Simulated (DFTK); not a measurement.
Zn under changes of volume

One of the cells (15.330 Å³/atom); the others are scaled copies at fixed shape and fractional positions:

```
Zn
1.0
     2.67000    0.00000    0.00000
    -1.33500    2.31229    0.00000
     0.00000    0.00000    4.96600
Zn
2
Direct
  0.66667 0.33333 0.75000
  0.33333 0.66667 0.25000
```

| Quantity | Value |
| --- | --- |
| Program | DFTK 0.8.2 |
| Functional | PBEsol |
| Potentials or basis | SG15 1.2 (PBE) |
| Cutoff | 1225 eV |
| k mesh | 7 × 7 × 4 |
| Occupations | fermi-dirac, width 0.05 eV |
| Spin | no spin polarisation |

```tsv
volume (Å³/atom)	energy over the lowest point (meV/atom)	pressure (GPa)
14.410	0.00	-2.0
14.716	5.40	-3.8
15.023	13.90	-5.3
15.330	25.07	-6.6
15.636	38.61	-7.7
15.943	?	?
16.249	71.55	-9.5
```

Q: What does the run at 15.943 Å³/atom give?

A: Energy over the lowest point 54.20 meV/atom; pressure -8.7 GPa.

Worked out: A Birch-Murnaghan fit of order 3 (a polynomial in V^(-2/3)) to the other rows has its minimum at 14.11 Å³/atom, just outside them, with B0 = V·E''(V) = 96 GPa and B' = 5.1 at fixed shape and positions, which overstates the stiffness. It gives 54.21 meV/atom at 15.943 Å³/atom, against the run's 54.20, and -dE/dV = -8.6 GPa, against -8.7.

Energies are extrapolated to zero smearing.

Caveats: all runs use coarse meshes; the minimum lies near or beyond the end of the volumes run; the potentials were made for another functional, which shifts forces and pressure.

Cost: 7 timed runs behind this (PBEsol single point; inputs of 2 atoms) took 1.9 to 2.8 min of wall time each (median 2.7 min), on one thread of Intel Xeon at 2.5 GHz (Skylake/Cascade Lake). Launch command: `julia --threads=1 run.jl`. The hosts were shared with other jobs.
